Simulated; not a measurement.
CaIrO3:

```
Ir Ca O
1.0
     1.57330   -4.93450    0.00000
     1.57330    4.93450    0.00000
     0.00000    0.00000    7.30190
Ir Ca O
2 2 6
Direct
  0.00000 0.00000 0.00000
  0.00000 0.00000 0.50000
  0.75020 0.24980 0.25000
  0.24980 0.75020 0.75000
  0.62760 0.37240 0.55050
  0.37240 0.62760 0.05050
  0.37240 0.62760 0.44950
  0.62760 0.37240 0.94950
  0.07560 0.92440 0.25000
  0.92440 0.07560 0.75000
```

Base run:

| Item | Value |
| --- | --- |
| Program | unnamed code |
| Functional | r2SCAN |
| Potentials or basis | built-in PAW |
| Cutoff | 500 eV (not typed: the program's choice for these potentials) |
| k mesh | 9 × 9 × 4 |
| Occupations | fermi-dirac, width 0.05 eV |
| Spin | no spin polarisation |

Its results: band gap on the k mesh none (metal or under the smearing width); pressure -1.6 GPa; largest force 0.211 eV/Å.

**Question.** The run is repeated on the same cell with these changes: functional from r2SCAN to PBEsol; cutoff from 500 eV (not typed: the program's choice for these potentials) to 420 eV (not typed: the program's choice for these potentials). What comes out?

**Answer.** Band gap on the k mesh none (metal or under the smearing width); pressure -4.0 GPa; largest force 0.314 eV/Å.

Caveats: the PAW data sets come from PBE, with cores solved anew for the run's functional, which leaves a small shift of forces and pressure.

Of two timed runs behind this (inputs of 10 atoms), the shorter needed 34 s of wall time and the longer 56 s, on 4 threads of Arm Neoverse V1. Launch command: `dft run input.yaml --threads 4 --pin off --max-ram 11264MiB --backend cpu --events-out ev --progress --plain --runs-dir out`. The hosts were shared with other jobs. The program was a development build.
